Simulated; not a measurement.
Runs of the program on SiO2. It takes space group P3_221 (No. 154, trigonal). The conventional cell has a = 4.917 Å, b = 4.917 Å, c = 5.432 Å, α = 90.00°, β = 90.00°, γ = 120.00°. Around Si (site symmetry 2) lie 4 O at 1.61 to 1.62 Å. Around O (site symmetry 1) lie 2 Si at 1.61 to 1.62 Å. The cell comes from a database or a generator and needn't be the stable form of this composition.

| level | gap on the mesh (eV) | pressure (GPa) | relaxed volume (Å³/atom) |
| --- | --- | --- | --- |
| PBEsol | 5.72 | 0.0 | 12.82 |
| PBEsol+D3(BJ) | (b) | 0.0 | 12.31 |
| PBEsol+D4 | 5.80 | 0.0 | (a) |
| PBEsol+D3(BJ)-ATM | 5.81 | 0.0 | 12.37 |

Alike in all rows: task relaxation of cell and atoms; potentials or basis built-in PAW; no spin polarisation; cell relaxed; k mesh 6 × 6 × 5; cutoff (eV) 420; smearing fermi-dirac 0.05 eV.

Estimate the missing entries.

(a) 12.43; (b) 5.82.

Caveats: odd divisions of the mesh miss points on the zone boundary, where band edges often lie, so the gap on the mesh can be too wide; the plane-wave basis is chosen anew once the cell has moved, so the energies of steps on either side of that aren't comparable; the PAW data sets come from PBE, with cores solved anew for the run's functional, which leaves a small shift of forces and pressure.

A k mesh can miss the band edges.

Run times: 4 timed runs behind this (inputs of 9 atoms) took 25 to 35 s of wall time each, on 4 threads of AMD EPYC 7R43 (Zen 3). Of these: PBEsol cell relaxation, 25 s; PBEsol+D4 cell relaxation, 27 s; PBEsol+D3(BJ) cell relaxation, 35 s. Each time covers all that its run computed. The hosts were shared, and the program was a development build.
